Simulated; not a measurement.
Computed with DFT PBE, scalar-relativistic, plane waves, PAW, and for the lanthanide a 4f-in-core norm-conserving potential. Settings: cutoff 690 eV, Γ-centred meshes spaced at most about 0.3 Å⁻¹, and about 0.25 Å⁻¹ or finer for metals (2π included), Gaussian smearing. No spin polarisation.

Each guess is relaxed in cell and atoms at zero pressure, on a coarse mesh first where it starts far from rest and then on a converged one. The steps can't lower the symmetry of the start, but it can rise. Energies are static (0 K, no zero-point motion).

Two unrelaxed guesses for Ho2C:

Guess 1.

```
Ho C
1.0
     4.64969    0.00000    0.00000
    -2.32484    4.02675    0.00000
     0.00000    0.00000    7.76214
Ho C
4 2
Direct
  0.33333 0.66667 0.00000
  0.66667 0.33333 0.00000
  0.33333 0.66667 0.50000
  0.66667 0.33333 0.50000
  0.00000 0.00000 0.12035
  0.00000 0.00000 0.87965
```

Guess 2.

```
Ho C
1.0
     0.00000    3.01932    3.01932
     3.01932    0.00000    3.01932
     3.01932    3.01932    0.00000
Ho C
2 1
Direct
  0.25000 0.25000 0.25000
  0.75000 0.75000 0.75000
  0.00000 0.00000 0.00000
```

Question: Which guess leads to the lower structure, and by how much?

Answer: Guess 2 ends lower, by 1.22 eV/atom. Guess 1: P6/mmm at 24.2 Å³/atom → P6/mmm at 24.7 Å³/atom; Guess 2: Fm-3m at 18.4 Å³/atom → Fm-3m (anti-fluorite type) at 18.7 Å³/atom. Counting C atoms around Ho (those within 1.25 times the shortest such distance or 1.15 times the sum of covalent radii, 1.27 where that leaves under three; a plus sign parts nearer from farther groups; the shortest distance is added where it exceeds 1.18 times the sum of covalent radii; a slash parts the counts of unlike sites), the end of guess 1 has Ho 6/6+6 from 3.9 Å and the end of guess 2 has Ho 4. The end of guess 1 holds C–C pairs (shortest 1.32 Å); in the end of guess 2 the shortest C–C distance is 4.30 Å. End of guess 1. Conventional cell: a = 5.298 Å, c = 6.095 Å. Ho on its first site is surrounded by 5 Ho at 3.05–3.06 Å and 6 C at 3.13 Å; Ho on its second site has 5 Ho at 3.05–3.06 Å; around C lie 1 C at 1.32 Å and 6 Ho at 3.13 Å. End of guess 2. Conventional cell: a = 6.077 Å. Ho has 4 C at 2.63 Å and 6 Ho at 3.04 Å; C is surrounded by 8 Ho at 2.63 Å.

Ends held by symmetry can be saddle points. Neither end is the lowest form computed: that has the anti-cadmium chloride type, space group R-3m (No. 166), is reached from a Materials Project cell and lies 0.42 eV/atom below the better end. Even the lowest of the cells shown lies +0.11 eV/atom against the elements. Some structure types and database cells were kept out of the candidates from the start, so a known form may be missing.

The lanthanide is trivalent by construction, without f bands, f moments or other valences. The reference runs of the other elements, and any phases without the lanthanide, used 420 eV, which shifts energies against them by under 10 meV/atom. The lanthanide's reference is the lowest of its hcp, dhcp and fcc cells.
